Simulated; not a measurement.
Crystal: Cu2S.

```xyz
3
Lattice="0.0000 2.7765 2.7765 2.7765 0.0000 2.7765 2.7765 2.7765 0.0000" Properties=species:S:1:pos:R:3 pbc="T T T"
Cu    1.3882    1.3882    1.3882
Cu    4.1647    4.1647    4.1647
S     0.0000    0.0000    0.0000
```

The cell comes from a database or a generator and needn't be the stable form of this composition.

| Quantity | Value |
| --- | --- |
| Program | unnamed code |
| Task | single point |
| Functional | PBE |
| Potentials or basis | built-in PAW |
| Cutoff | 420 eV (not typed: the program's choice for these potentials) |
| k mesh | 8 × 8 × 8 |
| Occupations | fermi-dirac, width 0.05 eV |
| Spin | no spin polarisation |

On this cell: pressure 1.3 GPa; largest force zero by symmetry; band gap on the k mesh none (metal or under the smearing width).

The same run follows on a disturbed copy (atoms moved at random, drawn with an rms of 0.05 Å):

```
Cu S
1.0
     0.00000    2.77648    2.77648
     2.77648    0.00000    2.77648
     2.77648    2.77648    0.00000
Cu S
2 1
Direct
  0.23940 0.24252 0.26312
  0.74877 0.74717 0.74518
  0.99182 0.00534 0.00181
```

What changes?

The energy (extrapolated to zero smearing) moves by +0.7 meV/atom; pressure 1.5 GPa; largest force 0.089 eV/Å; band gap on the k mesh none (metal or under the smearing width).

Forces on the atoms (eV/Å):
```
Cu  -0.064 -0.032  0.053
Cu   0.051  0.033 -0.057
S    0.014 -0.001  0.003
```

Stress tensor (GPa, compression positive):
```
 1.46  0.42 -0.23
 0.42  1.45 -0.47
-0.23 -0.47  1.46
```

Caveats: the run has no spin polarisation.

Timing: of two timed runs behind this (PBE single point; inputs of 3 atoms), the shorter took 1.3 s of wall time and the longer 17 s, on one thread of Intel Xeon at 2.3 GHz. Launch command: `dft run input.yaml --threads 1 --pin off --max-ram 3584MiB --backend cpu --events-out ev --progress --plain --runs-dir out`. The hosts were shared, so the times are rough. The program was a development build.
